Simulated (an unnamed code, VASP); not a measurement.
# Zn11Se12 (V_Zn): VASP beside the unnamed code, part 2 of 2

Wanted: the spread between two codes on one cell, functional and k mesh. The cell is taken from a series of runs on this material, whose earlier steps may have relaxed, scaled, displaced or heated it; both programs get it as it stands.

VASP 6.6.1 and the unnamed code.

So far: The structure; the unnamed code: single point, r2SCAN.

### 3. VASP: single point, r2SCAN

Level of this step: r2SCAN, spin-polarised from a ferromagnetic start; plane waves and PAW (Zn, Se) (VASP).

The same cell, functional and mesh now go to VASP, with its own data sets.

Lines of VASP's logs that name or quote its potential files are left out.

Contents of INCAR:

```
SYSTEM = Zn11Se12
PREC = Accurate
ENCUT = 440
EDIFF = 1E-06
NELM = 200
ISMEAR = 0
SIGMA = 0.01
LREAL = .FALSE.
ALGO = Normal
METAGGA = R2SCAN
LASPH = .TRUE.
NELECT = 203
NBANDS = 138
ISPIN = 2
MAGMOM = -0 -0 0.01 0 -0 0.01 0 -0 0.01 0 -0 -0.01 -0.02 -0.01 -0.01 -0.02 0.21 -0.01 -0.02 0.2 0.02 0.03 0.2
LORBIT = 11
LWAVE = .FALSE.
LCHARG = .FALSE.
ISIF = 2
ISYM = 0
NUPDOWN = 1
GGA_COMPAT = .FALSE.
LMIXTAU = .TRUE.
KPAR = 4
```

Contents of POSCAR:

```
Zn11Se12
1.0
    0.0000000000      5.6648850000      5.6648850000
    5.6648850000      0.0000000000      5.6648850000
    8.4973275000      8.4973275000      0.0000000000
Zn Se
11 12
Direct
    0.0004249116      0.9982993807      0.9994648579
    0.9997099180      0.9991589468      0.3326500404
    0.0004230336      0.9997273841      0.6643316595
    0.0040524253      0.5000897361      0.9952893594
    0.9899602671      0.5000069735      0.3370339773
    0.0009919975      0.4986487541      0.6657689179
    0.5011364233      0.0028035312      0.9954427090
    0.4999668667      0.9905464900      0.3369469615
    0.5009521077      0.9991983590      0.6667361944
    0.5007131609      0.4978005373      0.0008793380
    0.4989377901      0.4980820570      0.3373994899
    0.1255975339      0.1246742469      0.0814076879
    0.1249678903      0.1248109087      0.4146660198
    0.1256031141      0.1228691326      0.7487746708
    0.1241052252      0.6228368225      0.0835769268
    0.1242173040      0.6239895797      0.4142985783
    0.1235548884      0.6272081551      0.7464957301
    0.6252673075      0.1212011870      0.0838384330
    0.6241617735      0.1233443101      0.4151578355
    0.6280198682      0.1240026968      0.7467320415
    0.6266673813      0.6252361808      0.0829577161
    0.6189235379      0.6191288271      0.4227400888
    0.6283775757      0.6261320474      0.7512389821
```

Contents of KPOINTS:

```
Points of the shifted mesh
8
Reciprocal
 0.2500000000  0.2500000000  0.2500000000 1
 0.2500000000  0.2500000000  0.7500000000 1
 0.2500000000  0.7500000000  0.2500000000 1
 0.2500000000  0.7500000000  0.7500000000 1
 0.7500000000  0.2500000000  0.2500000000 1
 0.7500000000  0.2500000000  0.7500000000 1
 0.7500000000  0.7500000000  0.2500000000 1
 0.7500000000  0.7500000000  0.7500000000 1
```

Potentials, in the order of the species: Zn and Se (PBE family, release 64).

Launch:

```sh
> mpirun -np 4 vasp_std
```

Numbers of over 12 decimals in the logs are rounded to 6 here.

What it wrote:

```text
[banner, memory and clock lines left out]
running    4 mpi-ranks, on    1 nodes
 distrk:  each k-point on    1 cores,    4 groups
 distr:  one band on    1 cores,    1 groups

 POSCAR found type information on POSCAR ZnSe
 POSCAR found :  2 types and      23 ions
|                                                                             |
|               ----> ADVICE to this user running VASP <----                  |
|                                                                             |
|     You have a (more or less) 'large supercell' and for larger cells it     |
|     might be more efficient to use real-space projection operators.         |
|     Therefore, try LREAL= Auto in the INCAR file.                           |
|     Mind: For very accurate calculation, you might also keep the            |
|     reciprocal projection scheme (i.e. LREAL=.FALSE.).                      |
|                                                                             |

|                                                                             |
|               ----> ADVICE to this user running VASP <----                  |
|                                                                             |
|     You enforced a specific xc type in the INCAR file but a different       |
|     [... a line on the potential file left out ...]
|     I HOPE YOU KNOW WHAT YOU ARE DOING!                                     |
|                                                                             |

 LDA part: xc-table for (None), standard interpolation
 POSCAR, INCAR and KPOINTS ok, starting setup
 FFT: planning ... GRIDC
 FFT: planning ... GRID_SOFT
 FFT: planning ... GRID
 WAVECAR not read
 entering main loop
       N       E                     dE             d eps       ncg     rms          rms(c)
DAV:   1     0.140587377564E+04    0.14059E+04   -0.79639E+04  4416   0.150E+03
DAV:   2    -0.363045733345E+02   -0.14422E+04   -0.13567E+04  4416   0.374E+02
DAV:   3    -0.300606787202E+03   -0.26430E+03   -0.25553E+03  4816   0.154E+02
DAV:   4    -0.318062480870E+03   -0.17456E+02   -0.17233E+02  5168   0.399E+01
DAV:   5    -0.318281874780E+03   -0.21939E+00   -0.21899E+00  5016   0.427E+00BRMIX: very serious problems
 the old and the new charge density differ
 old charge density:   204.00000 new  203.00001
BRMIX: very serious problems
 the old and the new charge density differ
 old charge density:   204.00000 new  203.00001
BRMIX: very serious problems
 the old and the new charge density differ
 old charge density:   204.00000 new  203.00001
BRMIX: very serious problems
 the old and the new charge density differ
 old charge density:   204.00000 new  203.00001
    0.161E+01
DAV:   6    -0.304035527428E+03    0.14246E+02   -0.16548E+01  5696   0.420E+01    0.144E+01
DAV:   7    -0.292167815917E+03    0.11868E+02   -0.37427E+00  4720   0.986E+00    0.807E+00
DAV:   8    -0.287536691960E+03    0.46311E+01   -0.15480E+00  4550   0.724E+00    0.159E+00
DAV:   9    -0.286632470126E+03    0.90422E+00   -0.13434E+00  4540   0.651E+00    0.960E-01
DAV:  10    -0.286860953795E+03   -0.22848E+00   -0.13932E-01  4928   0.242E+00    0.635E-01
DAV:  11    -0.287082980453E+03   -0.22203E+00   -0.10334E-01  4916   0.152E+00    0.290E-01
DAV:  12    -0.287145595613E+03   -0.62615E-01   -0.47205E-02  4640   0.884E-01    0.257E-01
DAV:  13    -0.287147865594E+03   -0.22700E-02   -0.60463E-03  4880   0.484E-01    0.199E-01
DAV:  14    -0.287147550405E+03    0.31519E-03   -0.23360E-03  5128   0.256E-01    0.104E-01
DAV:  15    -0.287147654457E+03   -0.10405E-03   -0.17844E-03  5216   0.206E-01    0.319E-02
DAV:  16    -0.287147889052E+03   -0.23459E-03   -0.67061E-04  5096   0.100E-01    0.437E-02
DAV:  17    -0.287147901678E+03   -0.12626E-04   -0.73610E-05  4720   0.559E-02    0.375E-02
DAV:  18    -0.287147913270E+03   -0.11592E-04   -0.45339E-05  5280   0.446E-02    0.101E-02
DAV:  19    -0.287147928720E+03   -0.15450E-04   -0.35419E-05  5120   0.344E-02    0.803E-03
DAV:  20    -0.287147926991E+03    0.17291E-05   -0.75771E-06  4648   0.116E-02    0.578E-03
DAV:  21    -0.287147922795E+03    0.41957E-05   -0.31665E-07  2560   0.440E-03    0.318E-03
DAV:  22    -0.287147917693E+03    0.51025E-05   -0.18498E-07  2368   0.213E-03    0.140E-03
DAV:  23    -0.287147915274E+03    0.24186E-05   -0.13443E-07  2352   0.208E-03    0.900E-04
DAV:  24    -0.287147914860E+03    0.41382E-06   -0.26224E-08  2344   0.115E-03
   1 F= -.28714791E+03 E0= -.28714721E+03  d E =-.141599E-02  mag=     1.0000
```

OUTCAR, selected parts (step 3):

```text
NELECT = 203

 ion  position               nearest neighbor table
   1  0.000  0.998  0.999-  12 2.45  18 2.45  15 2.46  14 2.46
   2  1.000  0.999  0.333-  13 2.45  16 2.45  19 2.46  12 2.47
   3  0.000  1.000  0.664-  20 2.44  17 2.44  13 2.45  14 2.45
   4  0.004  0.500  0.995-  17 2.44  15 2.46  12 2.46  21 2.47
   5  0.990  0.500  0.337-  22 2.43  16 2.45  13 2.46  15 2.49
   6  0.001  0.499  0.666-  17 2.43  23 2.44  14 2.46  16 2.47
   7  0.501  0.003  0.995-  20 2.44  18 2.45  12 2.46  21 2.47
   8  0.500  0.991  0.337-  22 2.43  19 2.45  13 2.45  18 2.48
   9  0.501  0.999  0.667-  20 2.43  23 2.44  14 2.46  19 2.47
  10  0.501  0.498  0.001-  23 2.45  21 2.46  18 2.46  15 2.46
  11  0.499  0.498  0.337-  22 2.41  19 2.45  16 2.45  21 2.50
  12  0.126  0.125  0.081-   1 2.45   4 2.46   7 2.46   2 2.47
  13  0.125  0.125  0.415-   2 2.45   3 2.45   8 2.45   5 2.46
  14  0.126  0.123  0.749-   3 2.45   9 2.46   6 2.46   1 2.46
  15  0.124  0.623  0.084-   4 2.46   1 2.46  10 2.46   5 2.49
  16  0.124  0.624  0.414-   5 2.45  11 2.45   2 2.45   6 2.47
  17  0.124  0.627  0.746-   6 2.43   3 2.44   4 2.44
  18  0.625  0.121  0.084-   1 2.45   7 2.45  10 2.46   8 2.48
  19  0.624  0.123  0.415-   8 2.45  11 2.45   2 2.46   9 2.47
  20  0.628  0.124  0.747-   9 2.43   3 2.44   7 2.44
  21  0.627  0.625  0.083-  10 2.46   4 2.47   7 2.47  11 2.50
  22  0.619  0.619  0.423-  11 2.41   5 2.43   8 2.43
  23  0.628  0.626  0.751-   6 2.44   9 2.44  10 2.45

   k-points           NKPTS =      8   k-points in BZ     NKDIM =      8   number of bands    NBANDS=    138

   dimension x,y,z NGX =    56 NGY =   56 NGZ =   84
   dimension x,y,z NGXF=   112 NGYF=  112 NGZF=  168

   ENCUT  =  440.0 eV  32.34 Ry    5.69 a.u.  13.70 13.70 20.55*2*pi/ulx,y,z

 k-points in reciprocal lattice and weights: Points of the shifted mesh
   0.25000000  0.25000000  0.25000000       0.125
   0.25000000  0.25000000  0.75000000       0.125
   0.25000000  0.75000000  0.25000000       0.125
   0.25000000  0.75000000  0.75000000       0.125
   0.75000000  0.25000000  0.25000000       0.125
   0.75000000  0.25000000  0.75000000       0.125
   0.75000000  0.75000000  0.25000000       0.125
   0.75000000  0.75000000  0.75000000       0.125

 average (electrostatic) potential at core
       1 -42.9511       2 -42.9105       3 -42.9695       4 -42.9911       5 -42.9307
       6 -42.9883       7 -42.9915       8 -42.9326       9 -42.9848      10 -43.0186
      11 -42.9531      12 -60.7951      13 -60.7532      14 -60.8227      15 -60.8607
      16 -60.7768      17 -60.9460      18 -60.8682      19 -60.7740      20 -60.9336
      21 -60.9960      22 -60.7868      23 -60.9515

 E-fermi :   0.8043

 spin component 1
 k-point     1 :       0.2500    0.2500    0.2500
  band No.  band energies     occupation
    ...
     97      -0.0118      1.00000
     98       0.1371      1.00000
     99       0.1527      1.00000
    100       0.2286      1.00000
    101       0.4687      1.00000
    102       0.8448      0.00000
    103       0.9135      0.00000
    104       3.9526      0.00000
    105       4.8064      0.00000
    106       4.8351      0.00000
    ...

 k-point     2 :       0.2500    0.2500    0.7500
  band No.  band energies     occupation
    ...
     98       0.1525      1.00000
     99       0.2695      1.00000
    100       0.2814      1.00000
    101       0.4697      1.00000
    102       0.5159      1.00000
    103       0.8535      0.00000
    104       4.4066      0.00000
    105       4.7145      0.00000
    106       4.8793      0.00000
    107       4.9745      0.00000
    ...

 k-point     3 :       0.2500    0.7500    0.2500
  band No.  band energies     occupation
    ...
     99       0.1279      1.00000
    100       0.2337      1.00000
    101       0.3292      1.00000
    102       0.4895      1.00000
    103       0.6346      0.53591
    104       4.8781      0.00000
    105       5.0715      0.00000
    106       5.3800      0.00000
    107       5.5073      0.00000
    108       5.6136      0.00000
    ...

 k-point     4 :       0.2500    0.7500    0.7500
  band No.  band energies     occupation
    ...
     98      -0.0461      1.00000
     99       0.1273      1.00000
    100       0.2286      1.00000
    101       0.3300      1.00000
    102       0.4912      1.00000
    103       0.6359      0.46409
    104       4.8789      0.00000
    105       5.0732      0.00000
    106       5.3833      0.00000
    107       5.5055      0.00000
    ...

 k-point     5 :       0.7500    0.2500    0.2500
  band No.  band energies     occupation
    ...
     98      -0.0461      1.00000
     99       0.1273      1.00000
    100       0.2286      1.00000
    101       0.3300      1.00000
    102       0.4912      1.00000
    103       0.6359      0.46409
    104       4.8789      0.00000
    105       5.0732      0.00000
    106       5.3833      0.00000
    107       5.5055      0.00000
    ...

 k-point     6 :       0.7500    0.2500    0.7500
  band No.  band energies     occupation
    ...
     99       0.1279      1.00000
    100       0.2337      1.00000
    101       0.3292      1.00000
    102       0.4895      1.00000
    103       0.6346      0.53591
    104       4.8781      0.00000
    105       5.0715      0.00000
    106       5.3800      0.00000
    107       5.5073      0.00000
    108       5.6136      0.00000
    ...

  Total      -10.9717965    -11.0292848    -10.5780236     -0.1671446      0.8884677      0.8775255
  in kB      -32.2324841    -32.4013709    -31.0756746     -0.4910303      2.6101032      2.5779577
  external PRESSURE =     -31.9031765 kB  Pullay stress =       0.0000000 kB

  energy-cutoff  :      440.00
  volume of cell :      545.37
      direct lattice vectors                 reciprocal lattice vectors
     0.000000000  5.664885000  5.664885000    -0.088263045  0.088263045  0.088263045
     5.664885000  0.000000000  5.664885000     0.088263045 -0.088263045  0.088263045
     8.497327500  8.497327500  0.000000000     0.058842030  0.058842030 -0.058842030

 POSITION                                       TOTAL-FORCE (eV/Angst)
 -----------------------------------------------------------------------------------
     14.14803      8.49519      5.65766        -0.019788     -0.002099      0.019989
      8.48676      8.48988     11.32336        -0.003781     -0.016671      0.006799
     11.30838      5.64744      5.66574         0.001345      0.003267     -0.006086
     11.29025      8.48026      2.85591        -0.004017     -0.022542      0.036022
      5.69637      8.47190      8.44049        -0.030231     -0.022526      0.042477
      8.48204      5.66288      2.83041         0.002380      0.006491      0.041278
      8.47448     11.29748      2.85476        -0.022110     -0.003406      0.025796
      8.47448      5.69540      8.44359        -0.019912     -0.006831      0.031992
     11.32582      8.50331      8.49818        -0.012300      0.027983      0.044950
      2.82745      2.84395      5.65647        -0.000184      0.006147      0.028065
      5.68857      5.69342      5.64800        -0.025748     -0.028558      0.048616
      1.39801      1.40324      1.41776         0.002409      0.009932     -0.025291
      4.23059      4.23148      1.41497        -0.000426     -0.003245     -0.028553
      7.05862      7.07411      1.40757         0.012290     -0.020181     -0.009159
      4.23848      1.41322      4.23134         0.013271      0.008288     -0.020166
      7.05526      4.22411      4.23851         0.018045      0.017100     -0.041680
      9.89628      7.04314      4.25299        -0.024051      0.047916     -0.012815
      1.39899      4.25447      4.22866         0.027920     -0.010745     -0.009155
      4.22646      7.06354      4.23454        -0.003091      0.012613     -0.023242
      7.04769      9.90289      4.26012         0.044999     -0.029227     -0.009699
      4.24681      4.25492      7.09189         0.012954      0.008973     -0.048255
      7.09945      7.09829      7.01342         0.025539      0.024974     -0.036935
      9.93049      9.94321      7.10665         0.004486     -0.007654     -0.054947
 -----------------------------------------------------------------------------------
    total drift:                               -0.065102     -0.021312     -0.080306

  FREE ENERGIE OF THE ION-ELECTRON SYSTEM (eV)
  ---------------------------------------------------
  free  energy   TOTEN  =      -287.1479148604 eV

  energy  without entropy=     -287.1464988689  energy(sigma->0) =     -287.14720686

 total charge
# of ion       s       p       d       tot
------------------------------------------
    1        0.510   0.438   9.794  10.742
    2        0.509   0.436   9.795  10.741
    3        0.518   0.448   9.788  10.753
    4        0.512   0.438   9.790  10.739
    5        0.513   0.437   9.791  10.741
    6        0.515   0.442   9.788  10.745
    7        0.512   0.438   9.790  10.739
    8        0.513   0.437   9.791  10.741
    9        0.515   0.442   9.788  10.745
   10        0.512   0.433   9.788  10.734
   11        0.515   0.439   9.790  10.744
   12        1.434   2.449   0.030   3.913
   13        1.434   2.453   0.030   3.917
   14        1.435   2.445   0.030   3.910
   15        1.437   2.436   0.029   3.902
   16        1.434   2.449   0.030   3.913
   17        1.458   2.345   0.025   3.828
   18        1.437   2.437   0.029   3.903
   19        1.434   2.448   0.030   3.912
   20        1.458   2.347   0.025   3.829
   21        1.442   2.414   0.029   3.885
   22        1.454   2.365   0.026   3.845
   23        1.457   2.345   0.024   3.827
--------------------------------------------------
tot         22.959  33.759 108.029 164.747

 magnetization (x)
# of ion       s       p       d       tot
------------------------------------------
    1        0.001  -0.001  -0.004  -0.004
    2        0.001  -0.001  -0.005  -0.004
    3       -0.003  -0.001   0.007   0.002
    4       -0.001  -0.002   0.003  -0.000
    5        0.000  -0.000  -0.001  -0.001
    6       -0.004   0.000   0.008   0.005
    7       -0.001  -0.002   0.003  -0.000
    8        0.000  -0.000  -0.001  -0.001
    9       -0.003   0.000   0.008   0.005
   10       -0.002  -0.001   0.005   0.002
   11       -0.001  -0.001   0.001  -0.000
   12       -0.000  -0.021  -0.000  -0.022
   13       -0.001  -0.028  -0.000  -0.029
   14       -0.000  -0.015  -0.000  -0.016
   15        0.000  -0.005  -0.000  -0.005
   16       -0.001  -0.022  -0.000  -0.023
   17        0.004   0.192  -0.000   0.196
   18        0.000  -0.005  -0.000  -0.005
   19       -0.001  -0.023  -0.000  -0.023
   20        0.004   0.185  -0.000   0.189
   21        0.000   0.037  -0.000   0.037
   22        0.004   0.099  -0.000   0.103
   23        0.005   0.227  -0.000   0.232
--------------------------------------------------
tot          0.002   0.612   0.024   0.638

[... 6 further parts left out ...]
```

The run ends at a pressure of -3.19 GPa, with forces up to 0.062 eV/Å.

### 4. Comparison

Known differences besides the potentials themselves: VASP starts from the moments at which the unnamed code ended; VASP keeps PBE cores, the unnamed code makes them for the functional; fixed occupations in the unnamed code, narrow Gaussian smearing in VASP; the cutoff is 500 eV in the unnamed code and 440 eV in VASP; site moments are counted in spheres of each program's own size. Total energies have different zeros and are not compared.

Both answers:

| quantity | unnamed code | VASP | difference |
| --- | --- | --- | --- |
| total moment, fixed by the input (μB) | 1.00 | 1.00 | 0.00 |
| moment on Se23 (μB) | 0.20 | 0.23 | -0.03 |
| moment on Se17 (μB) | 0.21 | 0.20 | +0.01 |
| moment on Se20 (μB) | 0.20 | 0.19 | +0.01 |
| moment on Se22 (μB) | 0.03 | 0.10 | -0.08 |

Forces on 7 of the 23 atoms, those with the largest forces and the largest differences (eV/Å; atoms numbered as in POSCAR):

| atom | unnamed code x, y, z | VASP x, y, z |
| --- | --- | --- |
| Zn5 | -0.020, -0.012, 0.017 | -0.030, -0.023, 0.042 |
| Zn9 | -0.011, 0.001, 0.004 | -0.012, 0.028, 0.045 |
| Zn11 | -0.019, -0.015, 0.008 | -0.026, -0.029, 0.049 |
| Se17 | 0.000, 0.013, 0.001 | -0.024, 0.048, -0.013 |
| Se20 | 0.007, -0.001, 0.003 | 0.045, -0.029, -0.010 |
| Se22 | 0.002, 0.004, -0.005 | 0.026, 0.025, -0.037 |
| Se23 | 0.009, -0.001, -0.011 | 0.004, -0.008, -0.055 |

The forces differ by 19 meV/Å r.m.s., which is 81.1 % of the r.m.s. force of 0.024 eV/Å (both taken over all components). The cell carries a charge of +1 e against a uniform background, so its pressure also hangs on how the neutralising background is counted, and in a defect's cell a gap may be the spacing between its levels.

### 5. Further runs

Further runs change the set-up of one program: the unnamed code's method, potentials or start, or VASP's data sets, cutoff or form of LDA. The table gives that difference for each run.

| run | r.m.s. force difference (meV/Å) |
| --- | --- |
| as above | 19 |
| VASP with the data sets Zn_sv_GW and Se and a cutoff of 580 eV | 23 |

### 6. Summary of results

| Item | Value |
| --- | --- |
| r.m.s. force difference (single point, r2SCAN) | 19 meV/Å |

In words: The r.m.s. force difference is 19 meV/Å (single point, r2SCAN), beyond the 12 meV/Å picked in this series as the mark of a large difference. The data sets hold unlike numbers of valence electrons (323 in the unnamed code and 203 in VASP), so part of the differences may come from the potentials. For single point, r2SCAN, no further run moves any of the tabulated differences by more than a quarter of its size. How closely two codes agree says nothing of how well the functional describes the real material.

[Lines on the potential files, build, host, timing and source positions are cut from VASP's logs without a mark.]

[Logs are printed without paths, hosts, clocks, repeated set-up lines and the standing remarks that a program may print on its own settings, such as how far it seeks lower states.]

[Hosts, paths, dates, database ids (printed as entryN), source tags and the programs' standing remarks are cut or masked in the printed files.]

[VASP runs that did not converge can be left out without a line of their own.]
